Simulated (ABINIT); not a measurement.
The system is IrO2.

```
Ir O
1.0
     4.50510    0.00000    0.00000
     0.00000    4.50510    0.00000
     0.00000    0.00000    3.15860
Ir O
2 4
Cartesian
  2.2525 2.2525 1.5793
  0.0000 0.0000 0.0000
  3.6388 0.8663 1.5793
  3.1189 3.1189 0.0000
  0.8663 3.6388 1.5793
  1.3862 1.3862 0.0000
```

```yaml
Program: ABINIT 10.8.3 (patched build)
Task: single point
Functional: PBE
Potentials_or_basis: JTH PAW PBE v2.0
Cutoff: 626 eV
k_mesh: 6 × 6 × 8
Occupations: fermi-dirac, width 0.05 eV
Spin: no spin polarisation
```

On this cell: pressure 5.1 GPa; largest force 0.091 eV/Å; band gap on the k mesh none (metal or under the smearing width).

The same run follows on a disturbed copy (atoms moved at random, drawn with an rms of 0.05 Å):

```
Ir O
1.0
     4.50510    0.00000    0.00000
     0.00000    4.50510    0.00000
     0.00000    0.00000    3.15860
Ir O
2 4
Direct
  0.49191 0.50326 0.50641
  0.99513 0.00891 0.00183
  0.81173 0.19552 0.50585
  0.68559 0.69369 0.00206
  0.19784 0.80937 0.49445
  0.32571 0.30708 0.99756
```

Problem. What changes?

Solution. The energy (extrapolated to zero smearing) moves by +28.1 meV/atom; pressure 6.4 GPa; largest force 2.255 eV/Å; band gap on the k mesh none (metal or under the smearing width).

Forces in eV/Å, atoms in the order of the input:
```
Ir   2.035  0.037 -0.971
Ir   1.360 -1.240 -0.271
O   -0.761  0.795 -0.149
O    0.195  0.341  0.263
O   -1.262  0.933  0.479
O   -1.566 -0.866  0.649
```

Stress tensor (GPa, compression positive):
```
 4.38 -0.73  0.46
-0.73  4.85 -1.62
 0.46 -1.62  9.87
```

Caveats: the atomic spheres overlap.

Of two timed runs behind this (PBE single point; inputs of 6 atoms), the shorter took 2.8 min of wall time and the longer 9.9 min, on one thread of Arm Neoverse V1. Launch command: `abinit run.abi > log 2>&1`. The hosts were shared, so the times are rough.
